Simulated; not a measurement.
Polymorphs of CaCd2As2

Level of theory: DFT PBEsol, scalar-relativistic, plane waves, PAW. All cells share a 420 eV cutoff and Γ-centred k meshes spaced at most 0.3 Å⁻¹ (0.19 for metals, 2π included).

These are static lattice energies at zero pressure. The comparison covers the computed candidates alone. For metals, differences of a few meV/atom aren't resolved. No run is spin-polarised.

```json
{"#": "1", "started from": "database cell", "space group": "P-3m1 (No. 164)", "atoms": "5", "V (Å³/atom)": "23.4", "ΔE (meV/atom)": "0", "gap on mesh (eV)": "0.27"}
{"#": "2", "started from": "sites of a reported KNi2S2 cell", "space group": "I4/mmm (No. 139)", "atoms": "5", "V (Å³/atom)": "23.0", "ΔE (meV/atom)": "174", "gap on mesh (eV)": "0.00"}
{"#": "3", "started from": "sites of a reported BaCu2O2 cell, changed", "space group": "I4_1/amd (No. 141)", "atoms": "10", "V (Å³/atom)": "23.2", "ΔE (meV/atom)": "699", "gap on mesh (eV)": "0.00"}
```

The lowest structure: Space group P-3m1 (No. 164), trigonal, a = 4.371 Å, c = 7.084 Å. Ca has 6 As at 3.02 Å and 6 Cd at 3.62 Å; around Cd lie 4 As at 2.69–2.82 Å and 3 Cd at 3.15 Å; As has 4 Cd at 2.69–2.82 Å and 3 Ca at 3.02 Å. Its energy against the elements is -0.596 eV/atom. Energies over the elements count from the lowest elemental structures computed at the same level, with no empirical corrections.

```xyz
5
Lattice="4.3706 0.0000 0.0000 -2.1853 3.7850 0.0000 0.0000 0.0000 7.0843" Properties=species:S:1:pos:R:3 pbc="T T T"
Ca    0.0000    0.0000    0.0000
Cd    0.0000    2.5233    4.4881
Cd    2.1853    1.2617    2.5962
As    0.0000    2.5233    1.6631
As    2.1853    1.2617    5.4212
```

The second: Space group I4/mmm (No. 139), tetragonal, a = 4.158 Å, c = 13.313 Å. Ca is coordinated by 8 As at 3.28 Å; Cd is coordinated by 4 As at 2.79 Å and 4 Cd at 2.94 Å; As is coordinated by 4 Cd at 2.79 Å, 1 As at 2.93 Å and 4 Ca at 3.28 Å.

Run times: 9 of the runs behind this took 0.71 s to 15 min of wall time each (median 23 s), on 1 to 4 threads of various Arm Neoverse and Intel Xeon processors (where recorded). Launch command of the longest: `dft run input.yaml --threads 1 --pin off --max-ram 2560MiB --backend cpu --events-out ev --progress --plain --runs-dir out`. Some hosts were shared with other jobs. The program was a development build.
